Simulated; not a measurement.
**Zr2N (P4_2/mnm), symmetry broken, then relaxed**

These are results of DFT r2SCAN, scalar-relativistic, plane waves, PAW, not measurements. The runs took a 500 eV cutoff, a Γ-centred 6×6×10 mesh and Gaussian smearing (0.15 eV). No spin polarisation. Energies are free energies at this smearing, counted from the undisturbed cell; pressure is positive in compression.

Zero of the scan (relaxed at this level; it needn't be the usual structure):

```yaml
crystal:
  lattice:
    - [5.41705, 0.00000, 0.00000]
    - [0.00000, 5.41705, 0.00000]
    - [0.00000, 0.00000, 3.30044]
  atoms:
    - { symbol: Zr, position: [0.29657, 0.29657, 0.00000] }
    - { symbol: Zr, position: [0.70343, 0.70343, 0.00000] }
    - { symbol: Zr, position: [0.79657, 0.20343, 0.50000] }
    - { symbol: Zr, position: [0.20343, 0.79657, 0.50000] }
    - { symbol: N, position: [0.00000, 0.00000, 0.00000] }
    - { symbol: N, position: [0.50000, 0.50000, 0.50000] }
```

The atoms are displaced (Å, in the unstrained cell):

| atom | ux | uy | uz |
| --- | --- | --- | --- |
| Zr1 | 0.024 | 0.014 | 0.004 |
| Zr2 | 0.013 | -0.005 | -0.036 |
| Zr3 | -0.015 | 0.004 | 0.029 |
| Zr4 | 0.017 | 0.019 | -0.005 |
| N5 | -0.026 | -0.014 | -0.002 |
| N6 | -0.013 | -0.017 | 0.011 |

The cell is strained by (0.0183, -0.0300, -0.0714, 0.0598, 0.0793, 0.0271) (xx, yy, zz, yz, xz, xy; engineering shear). Cell and atoms are then relaxed.

Task: Does the relaxation return to the undisturbed structure?

Result: Yes (up to a choice of domain or origin): same space group and volume, and an energy 0.0 meV/atom from it. The disturbance itself cost 227.0 meV/atom. The final space group reads P4_2/mnm (tolerance 0.05 Å) and the volume changes by -0.02 %.

Final structure:

```
CELL_PARAMETERS angstrom
5.41807 -0.00003 0.00007
0.00006 5.41080 0.00018
-0.00003 -0.00009 3.30291
ATOMIC_POSITIONS crystal
Zr 0.29707 0.29559 0.00000
Zr 0.70293 0.70441 0.00000
Zr 0.79707 0.20441 0.50000
Zr 0.20293 0.79559 0.50000
N 0.00000 0.00000 0.00000
N 0.50000 0.50000 0.50000
```

The relaxation, step by step (energy from the first step; small jumps at an unchanged geometry come where the plane waves are selected anew for the new cell):

| step | ΔE (meV/atom) | largest force component (eV/Å) | pressure (GPa) |
| --- | --- | --- | --- |
| 1 | 0.0 | 1.066 | 21.83 |
| 2 | -163.5 | 0.388 | 6.01 |
| 3 | -219.1 | 0.545 | 1.27 |
| 4 | -223.1 | 0.308 | -0.03 |
| 5 | -225.7 | 0.007 | 0.04 |
| 6 | -227.1 | 0.007 | 0.08 |
| 7 | -227.1 | 0.000 | 0.00 |
| 8 | -227.1 | 0.000 | 0.00 |

Cost: 3 runs of about 8.9 core-minutes in all, on Intel Xeon 6975P-C (Granite Rapids) (shared hosts).